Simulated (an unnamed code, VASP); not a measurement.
**Pd: VASP beside the unnamed code**

```xyz
1
Lattice="0.0000 1.9465 1.9465 1.9465 0.0000 1.9465 1.9465 1.9465 0.0000" Properties=species:S:1:pos:R:3 pbc="T T T"
Pd    0.0000    0.0000    0.0000
```

Alike in both runs: task relaxation of cell and atoms; functional PBE; k mesh 12 × 12 × 12; occupations fermi-dirac, width 0.05 eV; no spin polarisation.

|  | VASP | unnamed code |
| --- | --- | --- |
| version | VASP 6.6.1 | unnamed code |
| potentials or method | VASP PAW PBE potentials, release 64 (Pd), cutoff 600 eV | all-electron LAPW, scalar-relativistic |

```csv
,VASP,unnamed code,unnamed code less VASP
relaxed volume (Å³/atom),15.29,15.30,+0.017
relaxed cell length with the largest relative difference (Å),2.786,2.787,+0.0010
energy change over the relaxation (meV/atom),-10,-11,-0.9
```

The unnamed code ran all-electron here, so the differences hold the error of VASP's frozen core and of both bases.

PBE usually gives volumes a little too large and moduli too small. Zero-point motion and thermal expansion aren't in these numbers.

Run times:

- unnamed code: 20 s of wall time on 1 thread of an Arm Neoverse V1, started by `dft run input.yaml --threads 1 --pin off --max-ram 3072MiB --backend cpu --events-out ev --progress --plain --runs-dir out`.

Each time is that of a single run on a host shared with other jobs, which can slow it. The unnamed code's time covers its whole relaxation, of 5 steps. The unnamed code was a development build. These times show the scale of the cost.
